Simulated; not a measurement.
## BaF2 with Bi replacing Ba: do the settings matter for the field gradients?

This input was run with an electronic-structure code:

```yaml
crystal:
  lattice:
    - [0.0, 6.225730817, 6.225730817]
    - [6.225730817, 0.0, 6.225730817]
    - [6.225730817, 6.225730817, 0.0]
  atoms:
    - { symbol: Bi, position: [0.0, 0.0, 0.0] }
    - { symbol: Ba, position: [0.0, 0.0, 0.5] }
    - { symbol: Ba, position: [0.0, 0.5, 0.0] }
    - { symbol: Ba, position: [0.0, 0.5, 0.5] }
    - { symbol: Ba, position: [0.5, 0.0, 0.0] }
    - { symbol: Ba, position: [0.5, 0.0, 0.5] }
    - { symbol: Ba, position: [0.5, 0.5, 0.0] }
    - { symbol: Ba, position: [0.5, 0.5, 0.5] }
    - { symbol: F, position: [0.125, 0.125, 0.125] }
    - { symbol: F, position: [0.125, 0.125, 0.625] }
    - { symbol: F, position: [0.125, 0.625, 0.125] }
    - { symbol: F, position: [0.125, 0.625, 0.625] }
    - { symbol: F, position: [0.625, 0.125, 0.125] }
    - { symbol: F, position: [0.625, 0.125, 0.625] }
    - { symbol: F, position: [0.625, 0.625, 0.125] }
    - { symbol: F, position: [0.625, 0.625, 0.625] }
    - { symbol: F, position: [0.375, 0.375, 0.375] }
    - { symbol: F, position: [0.375, 0.375, 0.875] }
    - { symbol: F, position: [0.375, 0.875, 0.375] }
    - { symbol: F, position: [0.375, 0.875, 0.875] }
    - { symbol: F, position: [0.875, 0.375, 0.375] }
    - { symbol: F, position: [0.875, 0.375, 0.875] }
    - { symbol: F, position: [0.875, 0.875, 0.375] }
    - { symbol: F, position: [0.875, 0.875, 0.875] }
total_charge: 2
kpoints:
  mp_grid: { grid: [3, 3, 3] }
scf:
  occupations: { method: gaussian, width: 0.025 }
  eigensolver: { kind: davidson }
hamiltonian:
  xc: pbe
  pseudopotentials: { kind: paw }
output:
  forces: true
  stress: true
  populations: true
  efg:
    quadrupole_moments_barn: { Bi: -0.516, Ba: 0.236 }
    contact_densities: true
basis:
  precision: f64
```

It converged. Of its output the block on the nuclei alone is shown, without the SCF iterations, energies, forces and stress (one atom of each set):

```
--- PAW observables at the nuclei: V_zz in 10²¹ V/m², potentials from the cell's mean, atoms counted from 1 ---
  atom   1  Bi V_zz =    +0.000000   η = 0.0000   by run symmetry: forbidden   C_q = -0.0000 MHz
            electrostatic potential = -17822.672593 V   contact ρ = 17906936.174777 e/Å³
  atom   2  Ba V_zz =    +1.527016   η = 0.7270   by run symmetry: allowed   C_q = +8.7138 MHz
            electrostatic potential = -9622.283798 V   contact ρ = 2065453.182496 e/Å³
  atom   8  Ba V_zz =    +0.000000   η = 0.0000   by run symmetry: forbidden   C_q = +0.0000 MHz
            electrostatic potential = -9622.438240 V   contact ρ = 2065452.421701 e/Å³
  atom   9  F  V_zz =    +5.623430   η = 0.0000   by run symmetry: allowed
            electrostatic potential = -738.910619 V   contact ρ = 3128.110751 e/Å³
  atom  12  F  V_zz =    -0.950694   η = 0.0000   by run symmetry: allowed
            electrostatic potential = -739.182413 V   contact ρ = 3128.034085 e/Å³
```

Question: Can these gradients be trusted, and how do they compare with a run on standard settings?

Answer: Only as results of these settings. Against the standard input the change is `scf.eigensolver.kind`: not typed → davidson; `basis.precision`: not typed → f64; `scf.occupations.method`: fermi_dirac → gaussian; `scf.occupations.width`: 0.01 → 0.025; `total_charge`: 1 → 2. A site carries the number of its first atom; V_zz in 10²¹ V/m².

```json
{"site": "Bi", "atom": "1", "V_zz standard": "0.00", "η standard": "–", "V_zz here": "0.00", "η here": "–"}
{"site": "Ba2", "atom": "2", "V_zz standard": "-2.78", "η standard": "0.38", "V_zz here": "1.53", "η here": "0.73"}
{"site": "F9", "atom": "9", "V_zz standard": "6.21", "η standard": "0.00", "V_zz here": "5.62", "η here": "0.00"}
{"site": "F12", "atom": "12", "V_zz standard": "-0.044", "η standard": "0.00", "V_zz here": "-0.95", "η here": "0.00"}
```

The largest change of V_zz is on Ba2, from -2.78 to 1.53. In per cent, |V_zz| changes by -9 on F (all sites that start above 2, bar those whose gradient vanishes or changes sign or whose main axis turns by over 40°). Where |V_zz| stays above 0.1, η moves most on Ba2, from 0.38 to 0.73. V_zz changes sign on Ba2 (same axis). Other sites without a gradient aren't listed. The changed cell holds a charge of +2 on a uniform background, so it isn't the same centre. It has an odd number of electrons and no spin polarisation, so the extra carrier is shared by both spins and spread out, where a real one carries spin and can localise. The gap no longer holds the Fermi energy in the changed run, so its gradients also hang on the k-mesh and the smearing. SCF iterations: 9 and 13.

On the reference run: The defect repeats with the cell of 24 atoms, so it feels its images: sites between two images don't show the values beside a lone defect, and zeros or small values of η there can come from the images' arrangement. A uniform background compensates the cell's charge. Without spin–orbit coupling the gradients at and beside Bi can be off by some per cent, at some sites by more. The neighbours have not yet relaxed around the defect (largest force 1.3 eV/Å), so a real crystal will differ.

Cost: of two timed runs behind this (inputs of 24 atoms), the shorter took 32 s of wall time and the longer 54 s, on one thread of Arm Neoverse V1. Launch command: `dft run input.yaml --threads 1 --pin off --max-ram 3072MiB --backend cpu --events-out ev --progress --plain --runs-dir out`. The hosts were shared with other jobs. The program was a development build.
